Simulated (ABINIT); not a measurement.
Set up this calculation in ABINIT 10.8.3 (patched build), as the native input.

```yaml
Task: band structure
Functional: PBEsol
Potentials_or_basis: JTH PAW PBE v2.0
Cutoff: 707 eV
k_mesh: 9 × 9 × 9
Occupations: fermi-dirac, width 0.05 eV
Spin: no spin polarisation
Fine-grid_cutoff: 1306.15 eV
```

YN:

```
CELL_PARAMETERS angstrom
0.00000 2.64799 2.64799
2.64799 0.00000 2.64799
2.64799 2.64799 0.00000
ATOMIC_POSITIONS crystal
Y 0.00000 0.00000 0.00000
N 0.25000 0.25000 0.25000
```

The cell comes from a database or a generator and needn't be the stable form of this composition.

One way to write it, as run:

run.abi

```
# Datasets: ground state, then fixed potential
ndtset 2

# Pseudopotentials
pp_dirpath "./"
pseudos "Y.GGA_PBE-JTH.xml, N.GGA_PBE-JTH.xml"

# Structure
acell 3*1.0
rprim
     0.0000000000     5.0039815499     5.0039815499
     5.0039815499     0.0000000000     5.0039815499
     5.0039815499     5.0039815499     0.0000000000
ntypat 2
znucl 39 7
natom 2
typat 1 2
xred
     0.0000000000     0.0000000000     0.0000000000
     0.2500000000     0.2500000000     0.2500000000

# Plane-wave basis
ecut 26.0
pawecutdg 48.0
pawxcdev 0

# Exchange and correlation
ixc -116133

# Bands and occupations
occopt 3
tsmear 0.05 eV

# SCF cycle
nstep 100

# Output
iomode 3
prtwf 0
prteig 0
prtebands 0
enunit 1
prtden1 1

# Dataset 1
kptopt1 1
ngkpt1 9 9 9
nshiftk1 1
shiftk1 0.0 0.0 0.0
nband1 12
tolvrs1 1.0e-9

# Dataset 2: bands along G-X-W-K-G-L-U-W-L-K
iscf2 -2
getden2 1
nband2 18
nbdbuf2 4
tolwfr2 1.0e-11
kptopt2 -9
ndivsm2 6
prteig2 1
kptbounds2
     0.0000000000     0.0000000000     0.0000000000
     0.5000000000     0.0000000000     0.5000000000
     0.5000000000     0.2500000000     0.7500000000
     0.3750000000     0.3750000000     0.7500000000
     0.0000000000     0.0000000000     0.0000000000
     0.5000000000     0.5000000000     0.5000000000
     0.6250000000     0.2500000000     0.6250000000
     0.5000000000     0.2500000000     0.7500000000
     0.5000000000     0.5000000000     0.5000000000
     0.3750000000     0.3750000000     0.7500000000
```

Potentials or basis: JTH PAW PBE v2.0.

The run is started by

```console
$ abinit run.abi > log 2>&1
```

It gave:

- Pressure: -4.5 GPa
- Band gap on the k mesh: 2.00 eV, indirect (least direct gap 2.25 eV)
- Band gap along the path: 1.94 eV, indirect (least direct gap 2.12 eV)
- Valence electrons inside the program's atomic spheres: Y 8.12; N 2.47

Caveat: the PAW data sets were made with another functional, which shifts forces and pressure a little.

Run time: 64 s on 1 thread of Arm Neoverse V2 (shared host), peak memory 0.15 GiB.
